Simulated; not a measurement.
Method: DFT PBE, scalar-relativistic, plane waves, PAW. Settings: cutoff 420 eV, Γ-centred meshes no coarser than 0.19 Å⁻¹ for metals and 0.3 Å⁻¹ for insulators (2π included), Gaussian smearing.

Temperature and zero-point effects are left out. Only the structures computed here compete, so a lower one can exist. The k mesh leaves about 4 meV/atom of noise in metals. No run with spin kept a moment.

**Question.** Which is lower for CoSn, the zinc blende or the nickel arsenide (Co on Ni sites) structure, and by how much?

**Answer.** The nickel arsenide (Co on Ni sites) structure, by 742 meV/atom. It takes 17.2 Å³/atom against 23.5.

**Question.** Which is lower for CoSn, the zinc blende or the CuPt (L1_1) structure, and by how much?

**Answer.** The CuPt (L1_1) structure, by 488 meV/atom. It takes 16.5 Å³/atom against 23.5.

**Question.** Which is lower for CoSn, the CoSn or the zinc blende structure, and by how much?

**Answer.** The CoSn structure, by 845 meV/atom. It takes 17.1 Å³/atom against 23.5.

Run times: 7 of the runs behind this (PBE cell relaxation; inputs of 2 to 6 atoms) took 8.3 s to 16 min of wall time each (median 58 s), on 1 to 4 threads of various AMD EPYC, Arm Neoverse and Intel Xeon processors. The hosts were shared, so the times are rough. The program was a development build.
